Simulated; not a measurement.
# Ta2C: element swaps in one structure, part 2 of 3

Aim: put other elements on the sites of Ta2C (Ta → Nb; Ta → Mo), relax each crystal within the symmetry of the start, and see how size, gap and stability follow.

DFT PBE, scalar-relativistic, plane waves, PAW. Earlier steps stand in the parts before.

## Step 5: Full relaxation (Nb2C)

The input, input.yaml:

```yaml
crystal:
  lattice:
    - [3.1374004311, 0.0, 0.0]
    - [-1.5687002156, 2.7170684751, 0.0]
    - [0.0, 0.0, 4.9902461332]
  atoms:
    - { symbol: Nb, position: [0.3333333333, 0.6666666667, 0.2491081554] }
    - { symbol: Nb, position: [0.6666666667, 0.3333333333, 0.7508918446] }
    - { symbol: C, position: [0.0, 0.0, 0.0] }
basis:
  ecutwfc: 420
kpoints:
  mp_grid: { grid: [15, 15, 8] }
hamiltonian:
  xc: pbe
scf:
  occupations: { method: gaussian, width: 0.1 }
output:
  forces: true
  stress: true
  eigenvalues: true
relax:
  adjacent_minimum: "off"
  f_tol: 0.01
  max_steps: 60
  cell: { stress_tol: 0.1 }
```

Command:

```console
$ dft run input.yaml --threads 1 --pin off --max-ram 1331MiB --backend cpu --events-out ev --progress --plain --runs-dir out
```

What it wrote, cut to the lines that bear on the results:

```text
Warning: RAYON_NUM_THREADS=1 ignored (pool sized by the plan → 1); use --threads N
[...]
Pseudopotentials: kind: paw
Pseudopotential: Nb, paw, valence charge 13, recommended cutoff 420 eV (normal), Nb.paw
Pseudopotential: C, paw, valence charge 4, recommended cutoff 420 eV (normal), C.paw
Functional definition: PBE
[...]
Crystal: 3 atoms, lattice volume = 42.540 Å³
[...]
  cell:  # Å, volume = 42.5228 Å³
    - [3.1373345537871993, 2.886691668908617e-11, -1.673232712323449e-33]
    - [-1.568667276918599, 2.7170114237359972, 5.867780742245494e-34]
    - [-2.6613890244775508e-33, -4.588601766340605e-34, 4.988493232153709]
  atoms:
    - { symbol: Nb, position: [0.33333333333333337, 0.6666666666666667, 0.24959238564646866] }
    - { symbol: Nb, position: [0.6666666666666665, 0.33333333333333337, 0.7504076143535314] }
    - { symbol: C, position: [3.6611638735855814e-35, -4.528613295996594e-35, 9.052677826787029e-22] }
```

Wall time 15 s (1 thread of an x86-64 CPU, shared host); peak memory 0.49 GiB.

Step by step:

```csv
step,E - E(step 1) (eV/cell),largest force component (eV/Å),pressure (GPa),volume (Å³)
1,0.0000,0.0598,0.08,42.54
2,0.0022,0.1799,0.97,42.25
3,-0.0001,0.0054,-0.09,42.54
4,-0.0002,0.0003,0.01,42.52
5,-0.0001,0.0003,0.01,42.52
```

Step 1 is the start. Step 5 repeats the geometry before it on a plane-wave basis chosen anew for that cell, so its energy need not be comparable with the rows above. Step 2 was tried and not accepted.

|  | before | after | change |
| --- | --- | --- | --- |
| a (Å) | 3.137 | 3.137 | 0.0 % |
| b (Å) | 3.137 | 3.137 | 0.0 % |
| c (Å) | 4.990 | 4.988 | 0.0 % |
| volume (Å³/atom) | 14.18 | 14.17 | 0.0 % |
| shortest distance (Å) | 2.197 | 2.198 | 0.0 % |
| space group (0.01 Å) | P-3m1 | P-3m1 | same |

The run keeps the 12 symmetry operations of the start, so it could not have lowered the symmetry.

## Step 6: The substitution Ta → Mo

The start of Mo2C: fractional positions of relaxed Ta2C, cell scaled by 0.948, a guess from tabulated radii.

## Step 7: Quick check of gap, pressure and forces (Mo2C)

The input, input.yaml:

```yaml
crystal:
  lattice:
    - [2.9577656058, 0.0, 0.0]
    - [-1.4788828029, 2.5615001531, 0.0]
    - [0.0, 0.0, 4.7011858638]
  atoms:
    - { symbol: Mo, position: [0.3333333333, 0.6666666667, 0.2528875996] }
    - { symbol: Mo, position: [0.6666666667, 0.3333333333, 0.7471124004] }
    - { symbol: C, position: [0.0, 0.0, 0.0] }
basis:
  ecutwfc: 420
kpoints:
  mp_grid: { grid: [9, 9, 4] }
hamiltonian:
  xc: pbe
scf:
  occupations: { method: gaussian, width: 0.1 }
output:
  forces: true
  stress: true
  eigenvalues: true
```

Command:

```console
$ dft run input.yaml --threads 1 --pin off --max-ram 1331MiB --backend cpu --events-out ev --progress --plain --runs-dir out
```

What it wrote, cut to the lines that bear on the results:

```text
Warning: RAYON_NUM_THREADS=1 ignored (pool sized by the plan → 1); use --threads N
[...]
[... 1 set-up line as earlier in the session ...]
Pseudopotential: Mo, paw, valence charge 14, recommended cutoff 420 eV (normal), Mo.paw
[... 2 set-up lines as earlier in the session ...]
[...]
Crystal: 3 atoms, lattice volume = 35.618 Å³
[...]
--- Stress (GPa, compression-positive) ---
       21.795699       0.000000       0.000000
        0.000000      21.795699       0.000000
        0.000000       0.000000      11.550426
  P = ⅓ Tr σ = 18.3806 GPa (183.806 kbar)
--- Band table (eV; the first three rows and the last of 43) ---
  k-point 0: bands = ["-40.4881", "-40.3137", "-15.1242", "-14.2427", "-14.2427", "-14.1064", "-14.1064", "-14.0133", "7.7359", "13.5249", "16.0804", "16.0804", "18.3665", "19.3184", "19.7383", "19.7383", "20.2605", "20.2605", "21.5910", "21.5910"]
[...]
```

Run time: 0.68 s. Hardware: 1 thread of an x86-64 CPU, shared host; peak memory 0.37 GiB.

From the probe: pressure 18.4 GPa, largest force 0.29 eV/Å, gap on this mesh none (metal). With stress or forces this large, a rough relaxation on a coarse mesh goes ahead of the careful one.

## Step 8: Coarse relaxation (Mo2C)

Edit input.yaml of step 7 so:

```diff
@@ -21 +21,6 @@
   eigenvalues: true
+relax:
+  adjacent_minimum: "off"
+  f_tol: 0.05
+  max_steps: 60
+  cell: { stress_tol: 0.5 }
```

Command:

```console
$ dft run input.yaml --threads 1 --pin off --max-ram 1331MiB --backend cpu --events-out ev --progress --plain --runs-dir out
```

What it wrote:

```text
Warning: RAYON_NUM_THREADS=1 ignored (pool sized by the plan → 1); use --threads N
[... 9 set-up lines as earlier in the session ...]
Crystal: 3 atoms, lattice volume = 35.618 Å³
Basis set: ecut = 420 eV, 687 PW (Γ), exchange–correlation on 40×40×64 points (8 copies of the dense FFT grid, shifted against one another)
Bands: 20, of which v1, the nominal top of the filled ones, is band 16 counted from 1 (15 counted from 0)
[... 1 set-up line as earlier in the session ...]
Space group: P-3m1 (ITA 164), of the structure as read, at distance tolerance 3.3e-5 Å
k-points: 43 of 324
Non-local potential: Mo, projectors of the file, l = 0: 3, l = 1: 2, l = 2: 2, l = 3: 1
[... 2 set-up lines as earlier in the session ...]
PAW one-centre angular grid: Mo, 590 points (default); XC on 64 Gauss nodes
[... 4 set-up lines as earlier in the session ...]
SCF iter   1: F=—  HF=-10163.063067 eV  |F-HF|=—  |Δ(HF+E_count)|=         —  Δρ=6.53e-3  dr2=1.19e-2  ethr=1.77e-3  ⟨swp⟩=5.1  Hψ=3905  notcnv=0
preconditioner: auto → Kerker (q_TF=auto, 2.680 Å⁻¹)  [metal: Δε(μ)=0.042 eV  Ē_g=6.621 eV  σ=0.100 eV  W_gap=0.23  n_scr=10 (ndim 8)  ℏωp=24.9 eV  f_vac=0.000  D(μ)=1.54/eV (n_scr^D=10)]
SCF iter   2: F=—  HF=-10163.061562 eV  |F-HF|=—  |Δ(HF+E_count)|=   1.50e-3  Δρ=3.26e-3  dr2=2.37e-3  ethr=3.72e-5  ⟨swp⟩=1.1  Hψ=1209  notcnv=0
SCF iter   3: F=—  HF=-10163.061547 eV  |F-HF|=—  |Δ(HF+E_count)|=   1.56e-5  Δρ=5.78e-4  dr2=5.71e-5  ethr=7.42e-6  ⟨swp⟩=2.0  Hψ=1113  notcnv=0
SCF iter   4: F=—  HF=-10163.061594 eV  |F-HF|=—  |Δ(HF+E_count)|=   4.74e-5  Δρ=7.49e-5  dr2=1.35e-6  ethr=1.78e-7  ⟨swp⟩=2.5  Hψ=1335  notcnv=0
iter 5 did not close the SCF: its close was put off for the readings that it lacked (scf_convergence_deferred on its scf_iter line)
SCF iter   5: F=-10163.061594 eV  HF=-10163.061594 eV  |F-HF|=7.05e-9  |Δ(HF+E_count)|=   1.13e-8  Δρ=1.32e-5  dr2=3.18e-8  ethr=4.23e-9  ⟨swp⟩=2.1  Hψ=1225  notcnv=0
SCF iter   6: F=-10163.061594 eV  HF=-10163.061594 eV  |F-HF|=2.26e-10  |Δ(HF+E_count)|=   8.72e-9  Δρ=2.82e-6  dr2=1.43e-9  ethr=9.94e-11  ⟨swp⟩=2.9  Hψ=2856  notcnv=0
SCF 1 converged in 6 iterations: F = -10163.061594 eV  dr2 = 1.43e-9
relax step   1: F+E_penalty+E_count = -10163.06159404 eV  Δ(F+E_penalty+E_count) = +0.000e0 eV  max|allowed force component| = 2.917e-1 eV/Å  Δτ_max = 0.0000 Å  P = +18.381 GPa  Ω = 35.618 Å³  (6 SCF iters, dr2 threshold 1.00e-7 eV, accepted)
Crystal: 3 atoms, lattice volume = 39.635 Å³
Basis set: ecut = 420 eV, 759 PW (Γ), exchange–correlation on 40×40×64 points (8 copies of the dense FFT grid, shifted against one another)
[... 2 set-up lines as earlier in the session ...]
iter 1 solved again at ethr=3.34e-4 eV; its pass at ethr=3.10e-3 eV (dr2=1.07e-1 eV) is discarded
SCF iter   1: F=—  HF=-10163.139475 eV  |F-HF|=—  |Δ(HF+E_count)|=         —  Δρ=1.60e-2  dr2=1.07e-1  ethr=3.34e-4  ⟨swp⟩=1.0  Hψ=5753  notcnv=0
preconditioner: auto → none  [metal: Δε(μ)=0.106 eV  Ē_g=6.062 eV  σ=0.100 eV  W_gap=0.50  n_scr=8 (ndim 8)  ℏωp=23.6 eV  f_vac=0.000  D(μ)=1.00/eV (n_scr^D=2)]
SCF iter   2: F=—  HF=-10163.117649 eV  |F-HF|=—  |Δ(HF+E_count)|=   2.18e-2  Δρ=5.12e-3  dr2=4.54e-3  ethr=3.34e-4  ⟨swp⟩=2.0  Hψ=1359  notcnv=0
SCF iter   3: F=—  HF=-10163.118282 eV  |F-HF|=—  |Δ(HF+E_count)|=   6.33e-4  Δρ=2.03e-3  dr2=7.01e-4  ethr=1.42e-5  ⟨swp⟩=2.0  Hψ=1475  notcnv=0
SCF iter   4: F=—  HF=-10163.118519 eV  |F-HF|=—  |Δ(HF+E_count)|=   2.37e-4  Δρ=2.97e-4  dr2=2.08e-5  ethr=2.19e-6  ⟨swp⟩=2.6  Hψ=1219  notcnv=0
SCF iter   5: F=—  HF=-10163.118517 eV  |F-HF|=—  |Δ(HF+E_count)|=   2.11e-6  Δρ=1.03e-4  dr2=1.11e-5  ethr=6.49e-8  ⟨swp⟩=2.0  Hψ=1452  notcnv=0
SCF iter   6: F=-10163.118514 eV  HF=-10163.118514 eV  |F-HF|=4.95e-8  |Δ(HF+E_count)|=   2.46e-6  Δρ=3.26e-5  dr2=1.78e-7  ethr=9.37e-10  ⟨swp⟩=3.8  Hψ=4116  notcnv=0
SCF 2 converged in 6 iterations: F = -10163.118514 eV  dr2 = 1.78e-7
relax step   2: F+E_penalty+E_count = -10163.11851427 eV  Δ(F+E_penalty+E_count) = -5.692e-2 eV  max|allowed force component| = 7.116e-1 eV/Å  Δτ_max = 0.0598 Å  P = -9.022 GPa  Ω = 39.635 Å³  energy of the carried Pulay correction = -4.411e-3 eV  (6 SCF iters, dr2 threshold 3.00e-7 eV, accepted)
Crystal: 3 atoms, lattice volume = 37.895 Å³
Basis set: ecut = 420 eV, 735 PW (Γ), exchange–correlation on 40×40×64 points (8 copies of the dense FFT grid, shifted against one another)
iter 1 solved again at ethr=3.46e-5 eV; its pass at ethr=3.10e-3 eV (dr2=1.11e-2 eV) is discarded
SCF iter   1: F=—  HF=-10163.209794 eV  |F-HF|=—  |Δ(HF+E_count)|=         —  Δρ=6.17e-3  dr2=1.11e-2  ethr=3.46e-5  ⟨swp⟩=1.0  Hψ=5278  notcnv=0
preconditioner: auto → none  [metal: Δε(μ)=0.066 eV  Ē_g=6.327 eV  σ=0.100 eV  W_gap=0.35  n_scr=8 (ndim 8)  ℏωp=24.1 eV  f_vac=0.000  D(μ)=1.37/eV (n_scr^D=8)]
SCF iter   2: F=—  HF=-10163.208043 eV  |F-HF|=—  |Δ(HF+E_count)|=   1.75e-3  Δρ=2.57e-3  dr2=9.80e-4  ethr=3.46e-5  ⟨swp⟩=2.0  Hψ=1171  notcnv=0
SCF iter   3: F=—  HF=-10163.208185 eV  |F-HF|=—  |Δ(HF+E_count)|=   1.42e-4  Δρ=8.04e-4  dr2=1.08e-4  ethr=3.06e-6  ⟨swp⟩=2.0  Hψ=1468  notcnv=0
SCF iter   4: F=—  HF=-10163.208234 eV  |F-HF|=—  |Δ(HF+E_count)|=   4.93e-5  Δρ=1.70e-4  dr2=2.89e-5  ethr=3.39e-7  ⟨swp⟩=2.0  Hψ=1187  notcnv=0
SCF iter   5: F=—  HF=-10163.208228 eV  |F-HF|=—  |Δ(HF+E_count)|=   6.26e-6  Δρ=7.40e-5  dr2=1.05e-6  ethr=9.04e-8  ⟨swp⟩=2.0  Hψ=1223  notcnv=0
SCF iter   6: F=-10163.208228 eV  HF=-10163.208228 eV  |F-HF|=1.35e-9  |Δ(HF+E_count)|=   1.10e-8  Δρ=1.35e-5  dr2=1.95e-8  ethr=9.37e-10  ⟨swp⟩=5.5  Hψ=3802  notcnv=0
SCF 3 converged in 6 iterations: F = -10163.208228 eV  dr2 = 1.95e-8
relax step   3: F+E_penalty+E_count = -10163.20822801 eV  Δ(F+E_penalty+E_count) = -8.971e-2 eV  max|allowed force component| = 5.154e-2 eV/Å  Δτ_max = 0.0392 Å  P = -0.496 GPa  Ω = 37.895 Å³  energy of the carried Pulay correction = -2.560e-3 eV  (6 SCF iters, dr2 threshold 3.00e-7 eV, accepted)
Crystal: 3 atoms, lattice volume = 37.786 Å³
iter 1 solved again at ethr=3.08e-7 eV; its pass at ethr=3.10e-3 eV (dr2=9.84e-5 eV) is discarded
SCF iter   1: F=—  HF=-10163.208857 eV  |F-HF|=—  |Δ(HF+E_count)|=         —  Δρ=4.83e-4  dr2=8.74e-5  ethr=3.08e-7  ⟨swp⟩=3.1  Hψ=5439  notcnv=0
preconditioner: auto → none  [metal: Δε(μ)=0.087 eV  Ē_g=6.322 eV  σ=0.100 eV  W_gap=0.46  n_scr=8 (ndim 8)  ℏωp=24.2 eV  f_vac=0.000  D(μ)=1.44/eV (n_scr^D=8)]
SCF iter   2: F=—  HF=-10163.208863 eV  |F-HF|=—  |Δ(HF+E_count)|=   5.46e-6  Δρ=2.28e-4  dr2=1.63e-5  ethr=2.73e-7  ⟨swp⟩=2.0  Hψ=1212  notcnv=0
SCF iter   3: F=—  HF=-10163.208861 eV  |F-HF|=—  |Δ(HF+E_count)|=   1.57e-6  Δρ=1.08e-4  dr2=4.05e-6  ethr=5.08e-8  ⟨swp⟩=2.1  Hψ=1366  notcnv=0
iter 4 did not close the SCF: its close was put off for the readings that it lacked (scf_convergence_deferred on its scf_iter line)
SCF iter   4: F=-10163.208861 eV  HF=-10163.208861 eV  |F-HF|=3.89e-8  |Δ(HF+E_count)|=   3.42e-7  Δρ=3.46e-5  dr2=1.48e-7  ethr=1.27e-8  ⟨swp⟩=2.0  Hψ=1160  notcnv=0
iter 5 did not close the SCF: its close was put off for the readings that it lacked (scf_convergence_deferred on its scf_iter line)
SCF iter   5: F=-10163.208861 eV  HF=-10163.208861 eV  |F-HF|=3.82e-10  |Δ(HF+E_count)|=   5.14e-8  Δρ=5.63e-6  dr2=3.64e-9  ethr=4.64e-10  ⟨swp⟩=2.6  Hψ=1382  notcnv=0
SCF iter   6: F=-10163.208861 eV  HF=-10163.208861 eV  |F-HF|=2.00e-11  |Δ(HF+E_count)|=   1.13e-9  Δρ=8.20e-7  dr2=5.21e-11  ethr=1.14e-11  ⟨swp⟩=1.5  Hψ=2520  notcnv=0
SCF 4 converged in 6 iterations: F = -10163.208861 eV  dr2 = 5.21e-11
relax step   4: F+E_penalty+E_count = -10163.20886099 eV  Δ(F+E_penalty+E_count) = -6.330e-4 eV  max|allowed force component| = 9.541e-3 eV/Å  Δτ_max = 0.0025 Å  P = +0.142 GPa  Ω = 37.786 Å³  energy of the carried Pulay correction = -2.441e-3 eV  (6 SCF iters, dr2 threshold 3.00e-7 eV, accepted)
Basis set: ecut = 420 eV, 735 PW (Γ), exchange–correlation on 48×48×64 points (8 copies of the dense FFT grid, shifted against one another)
[... 1 set-up line as earlier in the session ...]
iter 1 solved again at ethr=1.25e-7 eV; its pass at ethr=3.10e-3 eV (dr2=4.01e-5 eV) is discarded
SCF iter   1: F=—  HF=-10163.212060 eV  |F-HF|=—  |Δ(HF+E_count)|=         —  Δρ=3.06e-4  dr2=5.32e-6  ethr=1.25e-7  ⟨swp⟩=3.2  Hψ=5894  notcnv=0
preconditioner: auto → none  [metal: Δε(μ)=0.088 eV  Ē_g=6.321 eV  σ=0.100 eV  W_gap=0.46  n_scr=8 (ndim 8)  ℏωp=24.2 eV  f_vac=0.000  D(μ)=1.44/eV (n_scr^D=8)]
SCF iter   2: F=—  HF=-10163.212103 eV  |F-HF|=—  |Δ(HF+E_count)|=   4.28e-5  Δρ=1.49e-4  dr2=9.12e-7  ethr=1.66e-8  ⟨swp⟩=2.0  Hψ=1041  notcnv=0
SCF iter   3: F=—  HF=-10163.212111 eV  |F-HF|=—  |Δ(HF+E_count)|=   8.26e-6  Δρ=3.34e-5  dr2=1.59e-7  ethr=2.85e-9  ⟨swp⟩=2.0  Hψ=1184  notcnv=0
SCF iter   4: F=—  HF=-10163.212111 eV  |F-HF|=—  |Δ(HF+E_count)|=   2.34e-7  Δρ=7.24e-6  dr2=3.56e-8  ethr=4.97e-10  ⟨swp⟩=2.0  Hψ=1249  notcnv=0
iter 5 did not close the SCF: its close was put off for the readings that it lacked (scf_convergence_deferred on its scf_iter line)
SCF iter   5: F=-10163.212111 eV  HF=-10163.212111 eV  |F-HF|=5.58e-10  |Δ(HF+E_count)|=   3.73e-9  Δρ=2.36e-6  dr2=5.02e-10  ethr=1.11e-10  ⟨swp⟩=2.0  Hψ=1179  notcnv=0
SCF iter   6: F=-10163.212111 eV  HF=-10163.212111 eV  |F-HF|=9.09e-12  |Δ(HF+E_count)|=  5.88e-10  Δρ=4.45e-7  dr2=2.66e-11  ethr=1.57e-12  ⟨swp⟩=2.1  Hψ=2824  notcnv=0
SCF 5 converged in 6 iterations: F = -10163.212111 eV  dr2 = 2.66e-11
relax step   5: F+E_penalty+E_count = -10163.21211118 eV  Δ(F+E_penalty+E_count) = -3.250e-3 eV  max|allowed force component| = 9.262e-3 eV/Å  Δτ_max = 0.0000 Å  P = +0.227 GPa  Ω = 37.786 Å³  stress off target by 2.54e-1 GPa  SCF on the basis re-selected at this cell (its energy is not comparable with the rows above)  (6 SCF iters)
basis re-selected at this cell: Δ(F+E_penalty+E_count) = -3.250e-3 eV, ΔP = +0.085 GPa vs the last step (what re-selecting the basis moved, of the pressure what is left beyond the Pulay correction that the steps carried, after the strain that the cell walked since its last selection, with what the two solves' SCF thresholds leave and, on support functions, any second-order correction that the steps lacked; it is no measure of the basis error at this ecutwfc). The dense FFT grid was sized anew with the basis: this SCF ran on 24×24×32 points, the steps before it on 20×20×32, so part of this shift can come from that change (see relax.cell in the input reference). This SCF's stress stands 2.54e-1 GPa from its target on what of the cell is left free (relax.cell.stress_tol is 5.00e-1 GPa) and its largest allowed force component is 9.26e-3 eV/Å (relax.f_tol is 5.00e-2 eV/Å): within both
SCF converged after 6 iterations
Free energy (F): -10163.212111 eV
Harris-Foulkes:  -10163.212111 eV  (|F-HF|=9.09e-12)
Internal energy: -10163.204936 eV  (E = F + TS)
E sigma→0 (E₀):  -10163.208524 eV
Entropy (-TS):   -0.007175 eV (-2.392 meV/atom)
Fermi energy:    19.721938 eV
--- Per-component energies (eV) ---
  E_band       = -119.463569
  E_kinetic    = 971.001421
  E_local      = -1755.842025  (includes V_loc(G=0)·N_el)
  E_nonlocal   = 310.918379
  E_hartree    = 583.148891
  E_xc         = -415.837553
  E_vxc        = -518.720815  (∫ρ·V_xc dr)
  E_paw        = -6500.776605  (= ΣΔE_a)
  E_vpaw       = -293.118514  (= ΣTr[D̂ρ^β])
  E_aug_tail   = 0.000064  (compensation charges beyond the density's cutoff)
  E_ewald      = -3355.817506
  E_smearing   = -0.007175  (= −TS)
  E_closure    = 0.000000  (closes the sum)
  Σ components = -10163.212111   (vs F -10163.212111, Δ=0.00e0)
--- Forces (eV/Å), atoms counted from 1 ---
  atom   1  Mo     0.00000000     0.00000000     0.00926212
  atom   2  Mo    -0.00000000    -0.00000000    -0.00926212
  atom   3  C      0.00000000    -0.00000000     0.00000000
  max |Σ_I F_I| component: 5.55e-17 eV/Å
--- Stress (GPa, compression-positive) ---
        0.253523       0.000000      -0.000000
        0.000000       0.253523       0.000000
       -0.000000       0.000000       0.173011
  P = ⅓ Tr σ = 0.2267 GPa (2.267 kbar)
--- Band table (eV; the first three rows and the last of 43) ---
  k-point 0: bands = ["-41.9006", "-41.7419", "-16.4362", "-15.7497", "-15.7497", "-15.6076", "-15.6076", "-15.4498", "6.6498", "12.4906", "14.6723", "14.6723", "17.1789", "18.4102", "18.4359", "18.4359", "18.6641", "18.6641", "20.2538", "20.2538"]
  k-point 1: bands = ["-41.8779", "-41.7651", "-16.3021", "-15.7291", "-15.7291", "-15.6285", "-15.6285", "-15.5983", "6.8402", "12.3660", "14.5199", "14.5199", "17.1154", "17.9629", "17.9629", "17.9685", "19.3470", "19.3470", "20.8267", "20.8267"]
  k-point 2: bands = ["-41.8303", "-41.8132", "-16.0275", "-15.8874", "-15.6799", "-15.6799", "-15.6779", "-15.6779", "7.0471", "12.2037", "14.3907", "14.3907", "17.1089", "17.6351", "17.6351", "17.6357", "20.3786", "20.3786", "20.9879", "20.9879"]
  k-point 42: bands = ["-41.7521", "-41.7521", "-16.2564", "-16.2564", "-16.1135", "-16.0333", "-15.6209", "-15.6209", "7.8623", "13.3646", "13.3646", "14.6718", "17.1892", "17.5605", "17.5605", "19.1375", "20.1133", "20.1133", "22.8670", "22.8670"]
--- Relaxed structure (4 steps of the walk, 4 accepted, 1 SCFs on fresh bases) ---
  F+E_penalty+E_count = -10163.21211118 eV   max|allowed force component| = 9.262e-3 eV/Å   (the final SCF, on the basis selected at the relaxed cell)
  cell:  # Å, volume = 37.7861 Å³
    - [3.060405893348721, -7.740142706026754e-33, 8.411763733174545e-18]
    - [-1.5302029466743605, 2.6503892495316017, -4.205881866587284e-18]
    - [1.3369979241827569e-17, -3.320575574216135e-32, 4.658471529260629]
  atoms:
    - { symbol: Mo, position: [0.3333333333333333, 0.6666666666666666, 0.2490396439605263] }
    - { symbol: Mo, position: [0.6666666666666666, 0.3333333333333333, 0.7509603560394735] }
    - { symbol: C, position: [-1.4877198308718856e-35, -6.683340331972456e-35, 4.919959988065985e-19] }
```

Wall time 3.7 s (1 thread of an x86-64 CPU, shared host); peak memory 0.39 GiB.

Relaxation path:

```
step  E - E(step 1) (eV/cell)  largest force component (eV/Å)  pressure (GPa)  volume (Å³)
   1                   0.0000                          0.2917           18.38        35.62
   2                  -0.0569                          0.7116           -9.02        39.64
   3                  -0.1466                          0.0515           -0.50        37.90
   4                  -0.1473                          0.0095            0.14        37.79
   5                  -0.1505                          0.0093            0.23        37.79
```

Step 1 is the start. Step 5 repeats the geometry before it on a plane-wave basis chosen anew for that cell, so its energy need not be comparable with the rows above.

|  | before | after | change |
| --- | --- | --- | --- |
| a (Å) | 2.958 | 3.060 | +3.5 % |
| b (Å) | 2.958 | 3.060 | +3.5 % |
| c (Å) | 4.701 | 4.658 | -0.9 % |
| volume (Å³/atom) | 11.87 | 12.60 | +6.1 % |
| shortest distance (Å) | 2.081 | 2.114 | +1.6 % |
| space group (0.01 Å) | P-3m1 | P-3m1 | same |

The run keeps the 12 symmetry operations of the start, so it could not have lowered the symmetry.

(Continued in part 3 of 3.)
